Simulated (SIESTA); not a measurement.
Crystal: TaNi3.

```
Ta Ni
1.0
     0.00000    2.55115    3.70454
     2.54639    0.00000    3.70454
     2.54639    2.55115    0.00000
Ta Ni
1 3
Cartesian
  0.0000 0.0000 0.0000
  3.8196 3.8267 5.5568
  1.2732 1.2756 1.8523
  2.5464 2.5511 3.7045
```

The cell comes from a database or a generator and needn't be the stable form of this composition.

* Program: SIESTA 5.4.2
* Task: single point
* Functional: PBEsol
* Potentials or basis: PseudoDojo 0.4 standard (PBEsol files)
* Basis: DZP (energy shift 0.003 Ry; two zetas on semicore shells)
* Grid cutoff: 800 Ry
* Energy shift: 0.003 Ry
* k mesh: 8 × 8 × 8
* Occupations: fermi-dirac, width 0.05 eV
* Spin: collinear spin, ferromagnetic start
* Starting moments: [0.0, 1.0, 1.0, 1.0] μB

On this cell: pressure -2.5 GPa; largest force under 0.003 eV/Å; net moment 0.00 μB per cell; band gap on the k mesh none (metal or under the smearing width).

The same run follows on a disturbed copy (atoms moved at random, drawn with an rms of 0.05 Å):

```
CELL_PARAMETERS angstrom
0.00000 2.55115 3.70454
2.54639 0.00000 3.70454
2.54639 2.55115 0.00000
ATOMIC_POSITIONS crystal
Ta 0.01490 0.99904 0.99054
Ni 0.75025 0.73841 0.75665
Ni 0.26629 0.24364 0.26004
Ni 0.49026 0.50059 0.50008
```

Task: What does the disturbed cell give?

Result: The energy (extrapolated to zero smearing) moves by +17.6 meV/atom; pressure -1.7 GPa; largest force 0.752 eV/Å; net moment 0.00 μB per cell; band gap on the k mesh none (metal or under the smearing width).

Forces in eV/Å, atoms in the order of the input:
```
Ta   0.333  0.001 -0.674
Ni   0.101  0.142  0.646
Ni  -0.316 -0.580 -0.251
Ni  -0.119  0.438  0.277
```

Stress tensor (GPa, compression positive):
```
-1.29 -0.30 -0.43
-0.30 -1.65 -0.10
-0.43 -0.10 -2.24
```

Caveats: short orbitals over semicore shells can move pressures by several GPa; the basis of atomic orbitals isn't converged, which shifts pressures, moduli and gaps.

Timing: of two timed runs behind this (PBEsol single point; inputs of 4 atoms), the shorter took 5.7 min of wall time and the longer 5.9 min, on one thread of Arm Neoverse V1. Launch command of the longer: `siesta < TaNi3.fdf > TaNi3.out 2>&1`. The hosts were shared with other jobs.
